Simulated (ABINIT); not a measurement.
Here is an ABINIT 10.8.3 (patched build) calculation.

Contents of run.abi:

```
pp_dirpath "./"
pseudos "Rh.GGA_PBE-JTH.xml, Nb.GGA_PBE-JTH.xml"

acell 3*1.0 Angstrom
rprim
     2.8420000000     0.0000000000     0.0000000000
     0.0000000000     2.8420000000     0.0000000000
     0.0000000000     0.0000000000     3.8090000000
ntypat 2
znucl 45 41
natom 2
typat 1 2
xred
     0.5000000000     0.5000000000     0.5000000000
     0.0000000000     0.0000000000     0.0000000000

ecut 517.016339 eV
pawecutdg 38.0

kptopt 1
ngkpt 9 9 7
nshiftk 1
shiftk 0.0 0.0 0.0

ixc -263267
usekden 1
pawxcdev 0

nband 19
occopt 3
tsmear 0.00183747

nstep 100
tolvrs 1.0e-7

iomode 3
prtwf 0
prteig 0
prtebands 0
enunit 1
prtden 1
prtvha 1
prtvclmb 1
prtpot 1
```

Potentials or basis: JTH PAW PBE v2.0.

Launch:

```bash
$ abinit run.abi > log 2>&1
```

**Question.** What does it give for the band gap on the k mesh?

**Answer.** None (metal or under the smearing width).

**Question.** Predict the pressure.

**Answer.** 1.0 GPa.

Stress tensor (GPa, compression positive):
```
-0.10  0.00  0.00
 0.00 -0.10  0.00
 0.00  0.00  3.28
```

Caveat: the PAW data sets were made with another functional, which shifts forces and pressure a little.

Cost: the SCAN single point behind this (2 atoms in its input) needed 2 min on one thread of Arm Neoverse V1. The host was shared with other jobs, which can slow a run.
